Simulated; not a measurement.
# Li₂Zn₂W₂O₉: a ladder of calculations

Cell of run 1: a computed structure from the Materials Project (it need not be an observed phase), taken as it stands.

```yaml
crystal:
  lattice:
    - [5.22400, 0.00000, 0.00000]
    - [-2.61200, 4.52412, 0.00000]
    - [0.00000, 0.00000, 14.42223]
  atoms:
    - { symbol: Li, position: [0.33333, 0.66667, 0.51859] }
    - { symbol: Li, position: [0.66667, 0.33333, 0.48141] }
    - { symbol: Li, position: [0.66667, 0.33333, 0.98141] }
    - { symbol: Li, position: [0.33333, 0.66667, 0.01859] }
    - { symbol: Zn, position: [0.33333, 0.66667, 0.80706] }
    - { symbol: Zn, position: [0.66667, 0.33333, 0.19294] }
    - { symbol: Zn, position: [0.66667, 0.33333, 0.69294] }
    - { symbol: Zn, position: [0.33333, 0.66667, 0.30706] }
    - { symbol: W, position: [0.00000, 0.00000, 0.64121] }
    - { symbol: W, position: [0.00000, 0.00000, 0.35879] }
    - { symbol: W, position: [0.00000, 0.00000, 0.85879] }
    - { symbol: W, position: [0.00000, 0.00000, 0.14121] }
    - { symbol: O, position: [0.28172, 0.00000, 0.75000] }
    - { symbol: O, position: [0.71828, 0.00000, 0.25000] }
    - { symbol: O, position: [0.00000, 0.28172, 0.75000] }
    - { symbol: O, position: [0.00000, 0.71828, 0.25000] }
    - { symbol: O, position: [0.71828, 0.71828, 0.75000] }
    - { symbol: O, position: [0.28172, 0.28172, 0.25000] }
    - { symbol: O, position: [0.33084, 0.30532, 0.58803] }
    - { symbol: O, position: [0.66916, 0.69468, 0.41197] }
    - { symbol: O, position: [0.69468, 0.02551, 0.58803] }
    - { symbol: O, position: [0.30532, 0.33084, 0.91197] }
    - { symbol: O, position: [0.30532, 0.97449, 0.41197] }
    - { symbol: O, position: [0.69468, 0.66916, 0.08803] }
    - { symbol: O, position: [0.97449, 0.66916, 0.58803] }
    - { symbol: O, position: [0.02551, 0.69468, 0.91197] }
    - { symbol: O, position: [0.02551, 0.33084, 0.41197] }
    - { symbol: O, position: [0.97449, 0.30532, 0.08803] }
    - { symbol: O, position: [0.66916, 0.97449, 0.91197] }
    - { symbol: O, position: [0.33084, 0.02551, 0.08803] }
```

Sites (sets of like atoms) are named by element and the number of their first atom in this list.

All runs are DFT with the program (plane waves and PAW, scalar-relativistic unless spin–orbit coupling is named, Γ-centred meshes, Fermi–Dirac smearing where given) in this cell.

Run 1: PBE, atoms as given; 420 eV, 5×5×2 k-points, smearing 0.02 eV.
Run 2: r2SCAN, atoms as given; 500 eV, 5×5×2 k-points, smearing 0.02 eV.
Run 3: PBE, gradients read without the response of the cores, atoms as given; 420 eV, 5×5×2 k-points, smearing 0.02 eV.

| run | W V_zz (η) | O13 V_zz (η) | O19 V_zz (η) |
| --- | --- | --- | --- |
| 1 | 20.9 (0.00) | -4.99 (0.11) | 1.70 (0.88) |
| 2 | 20.9 (0.00) | -4.93 (0.12) | 1.68 (0.83) |
| 3 | ? | ? | ? |

V_zz in 10²¹ V/m²; 3 of the 5 sets of like atoms are followed.

Task: Estimate the row of run 3.

Result: W: 19.32 (0.00); O13: -5.11 (0.11); O19: 1.73 (0.88). It lies nearest to run 2, from whose tensors on these sites it differs by 1.53 at most (largest principal value of the difference, on W). Taken one at a time, the response of the cores moves the tensors on these sites by up to 1.61 (largest principal value of the change, on W), the functional (r2SCAN with its higher cutoff) by 0.33 (O19).

Without spin–orbit coupling the gradients at and beside W can be off by some per cent, at some sites by more. In runs 1, 2, 3 the atoms aren't at the calculated equilibrium (largest force 1.1, 1.6, 1.1 eV/Å). The cell isn't the equilibrium one in runs 1, 2, 3 (calculated pressure -5, -11, -5 GPa), and the entry's cell may itself be off.

Timing: 3 timed runs behind this (inputs of 30 atoms) needed 51 s to 1.9 min of wall time each, on one thread of Arm Neoverse V1. Launch command: `dft run input.yaml --threads 1 --pin off --max-ram 2560MiB --backend cpu --events-out ev --progress --plain --runs-dir out`. The hosts were shared, and the program was a development build.
